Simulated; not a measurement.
LaTe, 2 atoms in the cell. Symmetry: Fm-3m, No. 225, cubic system. The conventional cell has a = 6.436 Å, b = 6.436 Å, c = 6.436 Å, α = 90.00°, β = 90.00°, γ = 90.00°. Around La (site symmetry m-3m) lie 6 Te at 3.22 Å. Te (site symmetry m-3m) has 6 La at 3.22 Å as nearest neighbours. 

| Item | Value |
| --- | --- |
| Program | unnamed code |
| Task | band structure |
| Functional | HSEsol |
| Potentials or basis | built-in PAW |
| Cutoff | 420 eV (not typed: the program's choice for these potentials) |
| k mesh | 4 × 4 × 4 |
| Occupations | fermi-dirac, width 0.05 eV |
| Spin | no spin polarisation |
| Path | [["G", "X", "W", "K", "G", "L", "U", "W", "L", "K"], ["U", "X"]] |
| Points for each segment of the path | 4 |

Hardware: 1 × NVIDIA H100 80GB HBM3 with 2 threads of AMD EPYC 7R13 Processor (Zen 3), on a shared host.

How long does it take, and how much memory?

Wall time 44 s on 1 × NVIDIA H100 80GB HBM3 with 2 threads of AMD EPYC 7R13 Processor (Zen 3), on a shared host, peak memory 1.8 GiB. Counts: scf iterations 19, plane waves 1291, k points 8, bands 20.
